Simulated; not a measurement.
TiAs: the effect of functional

Crystal: TiAs.

```
As Ti
1.0
     3.60506    0.00000    0.00000
    -1.80253    3.12207    0.00000
     0.00000    0.00000    5.90070
As Ti
2 2
Cartesian
  0.0000 2.0814 1.4752
  1.8025 1.0407 4.4255
  0.0000 0.0000 0.0000
  0.0000 0.0000 2.9504
```

The cell is a database's computed one.

The cell isn't the ideal one: volume scaled by 0.94.

Alike in all runs:

| Item | Value |
| --- | --- |
| Program | unnamed code |
| Task | single point |
| Potentials or basis | built-in PAW |
| k mesh | 8 × 8 × 5 |
| Occupations | fermi-dirac, width 0.05 eV |
| Spin | no spin polarisation |

Q: One run gave: pressure 8.7 GPa. Which functional did it use?
A. r2SCAN
B. PBEsol
C. LDA

A: A.

```csv
functional,cutoff,pressure (GPa)
LDA,420 eV (not typed: the program's choice for these potentials),0.9
PBEsol,420 eV (not typed: the program's choice for these potentials),4.6
r2SCAN,500 eV (not typed: the program's choice for these potentials),8.7
```

Caveats: the PAW data sets come from PBE, with cores solved anew for the run's functional, which leaves a small shift of forces and pressure.

Wall times with 4 atoms in the input: PBEsol single point, 2 s; LDA single point, 2.4 s; r2SCAN single point, 4.7 s. They ran on 2 threads of Intel Xeon at 2.7 GHz. Each time covers all that its run computed. The hosts were shared with other jobs. The program was a development build.
